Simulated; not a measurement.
# MoH2O4: gradients and densities at the nuclei, part 3 of 3

What field gradients would nuclear probes meet in MoH2O4? The gradients are computed first, then checked by further runs. The cell is a computed entry of the Materials Project. Planned: a single point, then r2SCAN, then PBE+SOC.

DFT, PBE, plane-wave PAW, default files, scalar-relativistic, as far as a step names no other. The steps go on from the part before.

**4. Spin-orbit coupling**

Input file input.yaml:

```yaml
crystal:
  lattice:
    - [3.691107266, 0.0, 0.0]
    - [1.5130074989, 6.2822631364, 0.0]
    - [1.2716259811, 2.9775861539, 6.6918578146]
  atoms:
    - { symbol: H, position: [0.48313882, 0.72923444, 0.81746886] }
    - { symbol: H, position: [0.51686118, 0.27076556, 0.18253114] }
    - { symbol: H, position: [0.23188427, 0.17791215, 0.36616038] }
    - { symbol: H, position: [0.76811573, 0.82208785, 0.63383962] }
    - { symbol: Mo, position: [0.25464714, 0.66229086, 0.2927669] }
    - { symbol: Mo, position: [0.74535286, 0.33770914, 0.7072331] }
    - { symbol: O, position: [0.31630878, 0.75684619, 0.04049469] }
    - { symbol: O, position: [0.68369122, 0.24315381, 0.95950531] }
    - { symbol: O, position: [0.23497026, 0.43035627, 0.62980503] }
    - { symbol: O, position: [0.76502974, 0.56964373, 0.37019497] }
    - { symbol: O, position: [0.12935667, 0.91095169, 0.33040628] }
    - { symbol: O, position: [0.87064333, 0.08904831, 0.66959372] }
    - { symbol: O, position: [0.39551981, 0.29253246, 0.30296278] }
    - { symbol: O, position: [0.60448019, 0.70746754, 0.69703722] }
kpoints:
  mp_grid: { grid: [6, 4, 3] }
scf:
  occupations: { method: fermi_dirac, width: 0.02 }
hamiltonian:
  xc: pbe
  pseudopotentials: { kind: paw_fr }
output:
  forces: true
  stress: true
  populations: true
  efg:
    quadrupole_moments_barn: { H: 0.00285783, Mo: -0.022, O: -0.02558 }
    contact_densities: true
  write_density: true
  write_potential: true
  elf: true
  volumetric_format: npy
magnetization:
  noncollinear: true
  spin_orbit: true
```

Launch:

```
> dft run input.yaml --threads 1 --pin off --max-ram 2560MiB --backend cpu --events-out ev --progress --plain --runs-dir out
```

What it wrote:

```text
Warning: RAYON_NUM_THREADS=1 ignored (pool sized by the plan → 1); use --threads N
Engine: dft, aarch64-unknown-linux-gnu
Pseudopotentials: kind: paw_fr
Pseudopotential: H, paw_fr, valence charge 1, recommended cutoff 420 eV (normal), H.paw#standard-fr
Pseudopotential: Mo, paw_fr, valence charge 14, recommended cutoff 420 eV (normal), Mo.paw#standard-fr
Pseudopotential: O, paw_fr, valence charge 6, recommended cutoff 420 eV (normal), O.paw#standard-fr
Functional definition: PBE
  parameter kappa = 0.804
  parameter beta = 0.06672455060314922
  exchange = pbe_x(kappa = kappa, mu = beta*pi^2/3)
  correlation = pbe_c(beta = beta)
non-collinear run that drives no moment, with spin-orbit: no starting moment large enough to seed its density (crystal.atoms[].spin), no starting occupations that ask for one, no magnetisation constraint and no magnetic field, so the semilocal B_xc is pinned to zero
Crystal: 14 atoms, lattice volume = 155.174 Å³
Basis set: ecut = 420 eV, 3029 PW (Γ), exchange–correlation on 50×90×100 points (8 copies of the dense FFT grid, shifted against one another)
Bands: 108, of which v1, the nominal top of the filled ones, is band 80 counted from 1 (79 counted from 0)
Symmetry: 2 space group operations + 2 with time reversal
Magnetic group: BNS 2.5 (UNI 5), of the structure as read, at distance tolerance 5.4e-5 Å
k-points: 38 of 72
Projection manifold: j_resolved (fully-relativistic pseudo-atomic orbitals)
Non-local potential: H, projectors of the file, l = 0: 2, l = 1: 2
Non-local potential: Mo, projectors of the file, l = 0: 3, l = 1: 4, l = 2: 4, l = 3: 2
Non-local potential: O, projectors of the file, l = 0: 2, l = 1: 4, l = 2: 2
PAW form: soft (Blöchl's): semilocal exchange-correlation on the pseudo side does not see the compensation charge
PAW one-centre angular grid: H, 110 points (default); XC on 64 Gauss nodes
PAW one-centre angular grid: Mo, 590 points (default); XC on 64 Gauss nodes
PAW one-centre angular grid: O, 110 points (default); XC on 64 Gauss nodes
Initial density: superposition of atomic densities (chi_scale 0.1, normalization cell, long waves kept (reshape's long-wave potential 0.18 eV rms))
Initial wavefunctions: pseudopotential atomic-orbital guess
Functional: x = pbe(κ = 0.804, μ = 0.2195149727645171), c = pbe(β = 0.06672455060314922)
SCF iter   1: F=—  HF=-14523.599020 eV  |F-HF|=—  |Δ(HF+E_count)|=         —  Δρ=1.19e-1  dr2=2.01e1  dr2_m=0.00e0 (ungated)  ethr=3.10e-3  |M|=0.00e0 ∫|m|=0.00e0 μB  |m|>n=0.0e0 m-floor=0.0e0 τ_xc=0.0e0  β_m=0.30  ⟨swp⟩=6.2  Hψ=9680  notcnv=0  defer=242
preconditioner: auto → Resta (q_TF=auto, 2.443 Å⁻¹)  ε∞=3.9  [insulator: Δε(μ)=4.448 eV  Ē_g=13.948 eV  σ=0.020 eV  W_gap=1.00  n_scr=38 (ndim 8)  ℏωp=23.8 eV  f_vac=0.066  D(μ)=0.00/eV (n_scr^D=0)  ε∞_Penn≈3.9]
spin=Noncollinear: Resta preconditioning applied to the charge; magnetization (m_x, m_y, m_z) channels mix plain (no charge-response kernel on spin).
SCF iter   2: F=—  HF=-14519.690324 eV  |F-HF|=—  |Δ(HF+E_count)|=    3.91e0  Δρ=5.44e-2  dr2=3.86e0  dr2_m=0.00e0 (ungated)  ethr=3.10e-3  |M|=0.00e0 ∫|m|=0.00e0 μB  |m|>n=0.0e0 m-floor=0.0e0 τ_xc=0.0e0  β_m=0.36  ⟨swp⟩=2.1  Hψ=3715  notcnv=0  defer=862
SCF iter   3: F=—  HF=-14519.074034 eV  |F-HF|=—  |Δ(HF+E_count)|=   6.16e-1  Δρ=3.35e-2  dr2=1.10e0  dr2_m=0.00e0 (ungated)  ethr=3.10e-3  |M|=0.00e0 ∫|m|=0.00e0 μB  |m|>n=0.0e0 m-floor=0.0e0 τ_xc=0.0e0  β_m=0.44  ⟨swp⟩=2.0  Hψ=2938  notcnv=0  defer=862
SCF iter   4: F=—  HF=-14518.931432 eV  |F-HF|=—  |Δ(HF+E_count)|=   1.43e-1  Δρ=1.54e-2  dr2=2.78e-1  dr2_m=0.00e0 (ungated)  ethr=1.37e-3  |M|=0.00e0 ∫|m|=0.00e0 μB  |m|>n=0.0e0 m-floor=0.0e0 τ_xc=0.0e0  β_m=0.50  ⟨swp⟩=3.0  Hψ=3558  notcnv=0  defer=868
SCF iter   5: F=—  HF=-14518.923983 eV  |F-HF|=—  |Δ(HF+E_count)|=   7.45e-3  Δρ=3.85e-3  dr2=1.88e-2  dr2_m=0.00e0 (ungated)  ethr=3.47e-4  |M|=0.00e0 ∫|m|=0.00e0 μB  |m|>n=0.0e0 m-floor=0.0e0 τ_xc=0.0e0  β_m=0.56  ⟨swp⟩=2.0  Hψ=2339  notcnv=0  defer=868
SCF iter   6: F=—  HF=-14518.932991 eV  |F-HF|=—  |Δ(HF+E_count)|=   9.01e-3  Δρ=1.70e-3  dr2=4.29e-3  dr2_m=0.00e0 (ungated)  ethr=2.35e-5  |M|=0.00e0 ∫|m|=0.00e0 μB  |m|>n=0.0e0 m-floor=0.0e0 τ_xc=0.0e0  β_m=0.70  ⟨swp⟩=2.1  Hψ=2646  notcnv=0  defer=868
SCF iter   7: F=—  HF=-14518.937600 eV  |F-HF|=—  |Δ(HF+E_count)|=   4.61e-3  Δρ=7.81e-4  dr2=1.09e-3  dr2_m=0.00e0 (ungated)  ethr=5.36e-6  |M|=0.00e0 ∫|m|=0.00e0 μB  |m|>n=0.0e0 m-floor=0.0e0 τ_xc=0.0e0  β_m=0.74  ⟨swp⟩=2.0  Hψ=2628  notcnv=0  defer=868
SCF iter   8: F=—  HF=-14518.938149 eV  |F-HF|=—  |Δ(HF+E_count)|=   5.49e-4  Δρ=7.74e-4  dr2=1.00e-3  dr2_m=0.00e0 (ungated)  ethr=1.36e-6  |M|=0.00e0 ∫|m|=0.00e0 μB  |m|>n=0.0e0 m-floor=0.0e0 τ_xc=0.0e0  β_m=0.61  ⟨swp⟩=2.0  Hψ=2682  notcnv=0  defer=868
SCF iter   9: F=—  HF=-14518.938146 eV  |F-HF|=—  |Δ(HF+E_count)|=   3.69e-6  Δρ=2.12e-4  dr2=7.84e-5  dr2_m=0.00e0 (ungated)  ethr=1.25e-6  |M|=0.00e0 ∫|m|=0.00e0 μB  |m|>n=0.0e0 m-floor=0.0e0 τ_xc=0.0e0  β_m=0.80  ⟨swp⟩=1.7  Hψ=2152  notcnv=0  defer=868
SCF iter  10: F=—  HF=-14518.938140 eV  |F-HF|=—  |Δ(HF+E_count)|=   5.33e-6  Δρ=5.22e-5  dr2=5.48e-6  dr2_m=0.00e0 (ungated)  ethr=9.80e-8  |M|=0.00e0 ∫|m|=0.00e0 μB  |m|>n=0.0e0 m-floor=0.0e0 τ_xc=0.0e0  β_m=0.87  ⟨swp⟩=2.3  Hψ=2693  notcnv=0  defer=868
SCF iter  11: F=—  HF=-14518.938144 eV  |F-HF|=—  |Δ(HF+E_count)|=   3.54e-6  Δρ=1.82e-5  dr2=5.45e-7  dr2_m=0.00e0 (ungated)  ethr=6.84e-9  |M|=0.00e0 ∫|m|=0.00e0 μB  |m|>n=0.0e0 m-floor=0.0e0 τ_xc=0.0e0  β_m=0.80  ⟨swp⟩=2.0  Hψ=2641  notcnv=0  defer=868
SCF iter  12: F=—  HF=-14518.938144 eV  |F-HF|=—  |Δ(HF+E_count)|=   1.39e-7  Δρ=9.38e-6  dr2=1.18e-7  dr2_m=0.00e0 (ungated)  ethr=1.25e-10  |M|=0.00e0 ∫|m|=0.00e0 μB  |m|>n=0.0e0 m-floor=0.0e0 τ_xc=0.0e0  β_m=0.73  ⟨swp⟩=18.1  Hψ=17195  notcnv=0
SCF iter  13: F=-14518.938144 eV  HF=-14518.938144 eV  |F-HF|=1.38e-8  |Δ(HF+E_count)|=   3.07e-8  Δρ=3.92e-6  dr2=2.75e-8  dr2_m=0.00e0 (ungated)  ethr=1.25e-10  |M|=0.00e0 ∫|m|=0.00e0 μB  |m|>n=0.0e0 m-floor=0.0e0 τ_xc=0.0e0  ⟨swp⟩=9.0  Hψ=11753  notcnv=0
SCF 1 converged in 13 iterations: F = -14518.938144 eV  dr2 = 2.75e-8
SCF converged after 13 iterations
Magnetization: |M| = 0.0000 μB,  M = (+0.0000, +0.0000, +0.0000) μB
Absolute magnetization: 0.0000 μB (∫|m|)
  site 0: m = (+0.0000, +0.0000, +0.0000) μB, |m| = 0.0000 μB  (R = 0.40 Å)
  site 1: m = (+0.0000, +0.0000, +0.0000) μB, |m| = 0.0000 μB  (R = 0.40 Å)
  site 2: m = (+0.0000, +0.0000, +0.0000) μB, |m| = 0.0000 μB  (R = 0.40 Å)
  site 3: m = (+0.0000, +0.0000, +0.0000) μB, |m| = 0.0000 μB  (R = 0.40 Å)
  site 4: m = (+0.0000, +0.0000, +0.0000) μB, |m| = 0.0000 μB  (R = 0.70 Å)
  site 5: m = (+0.0000, +0.0000, +0.0000) μB, |m| = 0.0000 μB  (R = 0.70 Å)
  site 6: m = (+0.0000, +0.0000, +0.0000) μB, |m| = 0.0000 μB  (R = 0.70 Å)
  site 7: m = (+0.0000, +0.0000, +0.0000) μB, |m| = 0.0000 μB  (R = 0.70 Å)
  site 8: m = (+0.0000, +0.0000, +0.0000) μB, |m| = 0.0000 μB  (R = 0.80 Å)
  site 9: m = (+0.0000, +0.0000, +0.0000) μB, |m| = 0.0000 μB  (R = 0.80 Å)
  site 10: m = (+0.0000, +0.0000, +0.0000) μB, |m| = 0.0000 μB  (R = 0.70 Å)
  site 11: m = (+0.0000, +0.0000, +0.0000) μB, |m| = 0.0000 μB  (R = 0.70 Å)
  site 12: m = (+0.0000, +0.0000, +0.0000) μB, |m| = 0.0000 μB  (R = 0.40 Å)
  site 13: m = (+0.0000, +0.0000, +0.0000) μB, |m| = 0.0000 μB  (R = 0.40 Å)
Free energy (F): -14518.938144 eV
Harris-Foulkes:  -14518.938144 eV  (|F-HF|=1.38e-8)
Internal energy: -14518.938144 eV  (E = F + TS)
E sigma→0 (E₀):  -14518.938144 eV
Fermi energy:    4.760012 eV
--- Per-component energies (eV) ---
  E_band       = -814.386095
  E_kinetic    = 2329.228052
  E_local      = -7636.444865  (includes V_loc(G=0)·N_el)
  E_nonlocal   = 671.556345
  E_hartree    = 2821.656302
  E_xc         = -986.315654
  E_vxc        = -1247.923329  (∫ρ·V_xc dr)
  E_paw        = -7669.743669  (= ΣΔE_a)
  E_vpaw       = -574.127194  (= ΣTr[D̂ρ^β])
  E_aug_tail   = 0.014796  (compensation charges beyond the density's cutoff)
  E_ewald      = -4048.889452
  E_smearing   = -0.000000  (= −TS)
  E_closure    = 0.000000  (closes the sum)
  Σ components = -14518.938144   (vs F -14518.938144, Δ=0.00e0)
--- Forces (eV/Å), atoms counted from 1 ---
  atom   1  H     -0.04740315     0.16469953     0.24720343
  atom   2  H      0.04740315    -0.16469953    -0.24720343
  atom   3  H     -0.19474382    -0.16294706     0.06642216
  atom   4  H      0.19474382     0.16294706    -0.06642216
  atom   5  Mo    -0.02495720    -0.52404126     0.45017804
  atom   6  Mo     0.02495720     0.52404126    -0.45017804
  atom   7  O      0.01713011    -0.09079199    -0.74697409
  atom   8  O     -0.01713011     0.09079199     0.74697409
  atom   9  O     -0.00196823     0.03243447     0.03245238
  atom  10  O      0.00196823    -0.03243447    -0.03245238
  atom  11  O     -0.02029387     0.78372207     0.11149234
  atom  12  O      0.02029387    -0.78372207    -0.11149234
  atom  13  O      0.15032642     0.18924964     0.12052508
  atom  14  O     -0.15032642    -0.18924964    -0.12052508
  max |Σ_I F_I| component: 2.78e-17 eV/Å
--- Stress (GPa, compression-positive) ---
        3.592403       0.035941      -0.429174
        0.035941       5.760210       0.671276
       -0.429173       0.671276       5.754270
  P = ⅓ Tr σ = 5.0356 GPa (50.356 kbar)
--- PAW observables at the nuclei: V_zz in 10²¹ V/m², potentials from the cell's mean, atoms counted from 1 ---
  atom   1  H  V_zz =    +3.501321   η = 0.1430   by run symmetry: allowed   C_q = +0.2419 MHz
            electrostatic potential = -37.562743 V   contact ρ = 2.872469 e/Å³
  atom   2  H  V_zz =    +3.501321   η = 0.1430   by run symmetry: allowed   C_q = +0.2419 MHz
            electrostatic potential = -37.562743 V   contact ρ = 2.872469 e/Å³
  atom   3  H  V_zz =    +3.906804   η = 0.1105   by run symmetry: allowed   C_q = +0.2700 MHz
            electrostatic potential = -37.526633 V   contact ρ = 2.935671 e/Å³
  atom   4  H  V_zz =    +3.906804   η = 0.1105   by run symmetry: allowed   C_q = +0.2700 MHz
            electrostatic potential = -37.526633 V   contact ρ = 2.935671 e/Å³
  atom   5  Mo V_zz =    -6.911571   η = 0.6544   by run symmetry: allowed   C_q = +3.6767 MHz
            electrostatic potential = -6345.731134 V   contact ρ = 596270.857656 e/Å³
  atom   6  Mo V_zz =    -6.911571   η = 0.6544   by run symmetry: allowed   C_q = +3.6767 MHz
            electrostatic potential = -6345.731134 V   contact ρ = 596270.857656 e/Å³
  atom   7  O  V_zz =    +4.834833   η = 0.4470   by run symmetry: allowed   C_q = -2.9904 MHz
            electrostatic potential = -619.412622 V   contact ρ = 2160.946156 e/Å³
  atom   8  O  V_zz =    +4.834833   η = 0.4470   by run symmetry: allowed   C_q = -2.9904 MHz
            electrostatic potential = -619.412622 V   contact ρ = 2160.946156 e/Å³
  atom   9  O  V_zz =    +6.411879   η = 0.9253   by run symmetry: allowed   C_q = -3.9659 MHz
            electrostatic potential = -619.192276 V   contact ρ = 2156.922571 e/Å³
  atom  10  O  V_zz =    +6.411879   η = 0.9253   by run symmetry: allowed   C_q = -3.9659 MHz
            electrostatic potential = -619.192276 V   contact ρ = 2156.922571 e/Å³
  atom  11  O  V_zz =    +4.720028   η = 0.0542   by run symmetry: allowed   C_q = -2.9194 MHz
            electrostatic potential = -619.576782 V   contact ρ = 2161.247777 e/Å³
  atom  12  O  V_zz =    +4.720028   η = 0.0542   by run symmetry: allowed   C_q = -2.9194 MHz
            electrostatic potential = -619.576782 V   contact ρ = 2161.247777 e/Å³
  atom  13  O  V_zz =   -14.618868   η = 0.6150   by run symmetry: allowed   C_q = +9.0421 MHz
            electrostatic potential = -619.194745 V   contact ρ = 2153.937297 e/Å³
  atom  14  O  V_zz =   -14.618868   η = 0.6150   by run symmetry: allowed   C_q = +9.0421 MHz
            electrostatic potential = -619.194745 V   contact ρ = 2153.937297 e/Å³
--- Band table (eV; the first three rows and the last of 38) ---
  k-point 0: bands = ["-57.7811", "-57.7811", "-57.7734", "-57.7734", "-33.7381", "-33.7381", "-33.7053", "-33.7053", "-31.4192", "-31.4192", "-31.3732", "-31.3732", "-31.1609", "-31.1609", "-31.1214", "-31.1214", "-15.5999", "-15.5999", "-15.4671", "-15.4671", "-14.3061", "-14.3061", "-13.7364", "-13.7364", "-12.8184", "-12.8184", "-12.7633", "-12.7633", "-12.5959", "-12.5959", "-12.5791", "-12.5791", "-3.5440", "-3.5440", "-3.3101", "-3.3101", "-2.0477", "-2.0477", "-1.9613", "-1.9613", "-1.7312", "-1.7312", "-1.2016", "-1.2016", "-0.3912", "-0.3912", "-0.2640", "-0.2640", "-0.1207", "-0.1207", "0.5639", "0.5639", "0.6992", "0.6992", "0.7645", "0.7645", "1.0091", "1.0091", "1.0468", "1.0468", "1.7253", "1.7253", "1.7902", "1.7902", "1.8005", "1.8005", "1.9105", "1.9105", "2.0754", "2.0754", "2.1898", "2.1898", "2.4494", "2.4494", "2.7649", "2.7649", "2.7859", "2.7859", "3.0417", "3.0417", "6.5365", "6.5365", "6.6714", "6.6714", "7.6051", "7.6051", "7.6859", "7.6859", "8.1096", "8.1096", "8.4227", "8.4227", "9.2465", "9.2465", "9.7548", "9.7548", "9.9042", "9.9042", "10.6765", "10.6765", "11.2377", "11.2377", "13.7126", "13.7126", "13.9786", "13.9786", "14.1825", "14.1825"]
[... 3 lines left out ...]
--- Löwdin populations: 14 sites ---
  site symbol       q [e]
     0      H      0.6021
     1      H      0.6021
     2      H      0.5936
     3      H      0.5936
     4     Mo     12.3611
     5     Mo     12.3611
     6      O      6.4189
     7      O      6.4189
     8      O      6.6718
     9      O      6.6718
    10      O      6.4160
    11      O      6.4160
    12      O      6.6703
    13      O      6.6703
  spilling = 0.006655 (of n_electrons = 80.000000)
```

It took 4.4 min on 1 thread of Arm Neoverse V1, shared host; peak memory 1.2 GiB.

At the end: gap on the mesh 3.23 eV, largest force 0.792 eV/Å, pressure 5.0 GPa.

What changed since step 2 (V_zz in 10²¹ V/m²):

| site | atoms | V_zz, PBE | V_zz, PBE+SOC | η, PBE | η, PBE+SOC |
| --- | --- | --- | --- | --- | --- |
| H1 | 1, 2 | 3.50 | 3.50 | 0.14 | 0.14 |
| H3 | 3, 4 | 3.91 | 3.91 | 0.11 | 0.11 |
| Mo | 5, 6 | -6.91 | -6.91 | 0.66 | 0.65 |
| O7 | 7, 8 | 4.84 | 4.83 | 0.45 | 0.45 |
| O9 | 9, 10 | 6.41 | 6.41 | 0.92 | 0.93 |
| O11 | 11, 12 | 4.72 | 4.72 | 0.05 | 0.05 |
| O13 | 13, 14 | -14.62 | -14.62 | 0.62 | 0.62 |

The sizes of the gradients above 0.15 moved by less than 0.1 % at any site.

**5. From gradients to spectra (values of step 2)**

²H (I = 1, Q = 2.858 mb) in zero field: pure quadrupole lines, for atoms at rest. Strengths are squared matrix elements for a powder, against the strongest line of the same site.

```
site  count  line (MHz)  strength
  H1      2       0.017      1.00
  H1      2       0.173      1.00
  H1      2       0.190      1.00
  H3      2       0.015      1.00
  H3      2       0.195      1.00
  H3      2       0.210      1.00
```

**6. Outcome**

The summary covers parts 1 to 3.

| quantity | value |
| --- | --- |
| state (step 2) | gap on the mesh 3.23 eV, largest force 0.792 eV/Å, pressure 5.0 GPa |
| V_zz by site, step 2 (10²¹ V/m²) | H1 3.50, H3 3.91, Mo -6.91, O7 4.84, O9 6.41, O11 4.72, O13 -14.62 |
| largest C_Q in size, step 2 | 9.04 MHz, ¹⁷O at O13 |
| step 3 (functional r2SCAN) against step 2 | 2.4 % in the median, 11 % at the site that moves most (small gradients counted from 0.15; Mo, -6.91 to -6.12) |
| step 4 (spin-orbit coupling) against step 2 | less than 0.1 % at any site |

What this shows: Site O13 (2 H at 0.97–0.98 Å, 1 Mo at 2.29 Å) carries the largest gradient. The atoms are not relaxed at this level (largest force 0.79 eV/Å). Between PBE and r2SCAN the gradients differ by up to 11 % at the worst site (2.4 % in the median). Going from PBE to PBE+SOC moves the gradients by up to 0.1 % at the worst site (0.0 % in the median). The highest ²H quadrupole line lies at 0.210 MHz, too low for direct NQR; such couplings are read from NMR line shapes. At this cell the PBE pressure is 5 GPa, so with PBE the cell would grow if it were relaxed. The lattice is static: at room temperature water may turn and average the couplings of its hydrogen. These values lack spin–orbit coupling; step 4 shows how far it moves them, and its values are the better ones at heavy sites.

These are semilocal Kohn-Sham gaps, which aren't the measured quantity. Such gaps usually fall short of the measured ones.
